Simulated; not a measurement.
# V: the effect of functional

Crystal: V.

```
CELL_PARAMETERS angstrom
-1.51435 1.51435 1.51435
1.51435 -1.51435 1.51435
1.51435 1.51435 -1.51435
ATOMIC_POSITIONS crystal
V 0.00000 0.00000 0.00000
```

Alike in all runs:

- Program: an electronic-structure code
- Task: band structure
- Potentials or basis: all-electron LAPW, scalar-relativistic
- Basis error allowed: 0.001 eV/atom
- k mesh: 12 × 12 × 12
- Occupations: fermi-dirac, width 0.05 eV
- Spin: collinear spin, ferromagnetic start
- Starting moments: [2.0] μB

```tsv
functional	cutoff	pressure (GPa)	moment (μB)
PBEsol	257 eV (chosen from the basis error)	-12.1	0.00
LDA	257 eV (chosen from the basis error)	-17.8	0.00
r2SCAN	258 eV (chosen from the basis error)	?	?
```

Question: What does the run with functional r2SCAN give?

Answer: Pressure -6.7 GPa; moment 0.55 μB.

Caveats: the starting moments weren't kept (some runs).

Wall time of the runs: LDA band structure, 5.5 s; PBEsol band structure, 6.3 s; r2SCAN band structure, 13 s. They ran on 2 threads of Arm Neoverse V2. This isn't a like-for-like benchmark. The hosts were shared, and the program was a development build.
